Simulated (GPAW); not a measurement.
Runs of GPAW 26.7.0 on MoSe2. Symmetry: P6_3/mmc, No. 194, hexagonal system. The conventional cell has a = 3.288 Å, b = 3.288 Å, c = 12.900 Å, α = 90.00°, β = 90.00°, γ = 120.00°. Mo (site symmetry -6m2) has 6 Se at 2.49 Å as nearest neighbours. Se (site symmetry 3m) has 3 Mo at 2.49 Å as nearest neighbours. 

| task | level | potentials or basis | spin | cell | band path | band points | spin axis theta (degrees) | spin axis phi (degrees) | optimizer | gap on the mesh (eV) | pressure (GPa) | relaxed volume (Å³/atom) | largest force (eV/Å) |
| --- | --- | --- | --- | --- | --- | --- | --- | --- | --- | --- | --- | --- | --- |
| band structure | mBEEF | GPAW PAW data sets (gpaw-data 1.2.1), pw | SOC, no magnetisation | as given | GMKGALHA,LM,KH | 60 | 0 | 0 | - | 0.98 | 4.3 | - | 0.39 |
| band structure | LDA | PAW data sets generated in the run's folder for this functional, pw | off | as given | GMKGALHA,LM,KH | 60 | - | - | - | 0.82 | 0.3 | - | 0.55 |
| relaxation of cell and atoms | AM05 | PAW data sets generated in the run's folder for this functional, pw | off | relaxed | - | - | - | - | LBFGS | 1.39 | 0.0 | 22.53 | - |
| band structure | vdW-DF | GPAW PAW data sets (gpaw-data 1.2.1), pw | SOC, no magnetisation | as given | GMKGALHA,LM,KH | 60 | 54.7 | 45 | - | 0.83 | - | - | 1.71 |
| relaxation of cell and atoms | PW91 | PAW data sets generated in the run's folder for this functional, pw | off | relaxed to 1 GPa | - | - | - | - | LBFGS | 1.00 | 1.1 | - | 0.01 |
| relaxation of cell and atoms | RPBE+D3(BJ) | the program's PAW data sets (release 1.2.1) made for this functional, pw | off | relaxed | - | - | - | - | FIRE | (a) | 0.0 | 15.75 | - |
| relaxation of cell and atoms | BP86 | PAW data sets generated in the run's folder for this functional, pw | off | relaxed | - | - | - | - | LBFGS | 1.28 | 0.0 | 23.43 | 0.01 |
| band structure | BLYP | PAW data sets generated in the run's folder for this functional, pw | SOC, no magnetisation | as given | GMKGALHA,LM,KH | 80 | 0 | 0 | - | 0.84 | 14.4 | - | (b) |

Alike in all rows: k mesh 6 × 6 × 2; cutoff (eV) 600; smearing fermi-dirac 0.05 eV; the mesh is coarse, so values aren't converged.

Task: Fill in the values left out.

Result: (a) 0.12; (b) 1.43.

Caveats: the cell's inner coordinates are idealised or old, which leaves forces on the atoms (some runs); the real-space grid changes only in steps as the cell moves (some runs); spin-orbit coupling was added after a scalar SCF, so levels and gaps hold it while energy, forces, pressure and moments don't (some runs); this program's spin-orbit splittings come out too wide for heavy elements (some runs); this functional lacks dispersion, which binds the layers, so the pressure and a relaxed spacing across them are unreliable (some runs); the PAW data sets were made with another functional, which shifts forces and pressure a little (some runs); the volume moved by over 15 % at a fixed basis, so the end points are rough (some runs).

A k mesh can miss the band edges, and rows without SOC leave out spin-orbit coupling on Mo, Se.

Runs at the PBE level aren't shown here.

Time and hardware: 8 timed runs behind this (inputs of 6 atoms) needed 2.9 to 15 min of wall time each (median 6.9 min), on one thread of various Intel Xeon processors. For example: BLYP band structure, 2.9 min; vdW-DF band structure, 3.3 min; mBEEF band structure, 5.3 min; PW91 cell relaxation, 8.5 min; AM05 cell relaxation, 15 min; RPBE+D3(BJ) cell relaxation, 15 min. This isn't a like-for-like benchmark. The hosts were shared with other jobs, which can slow a run.
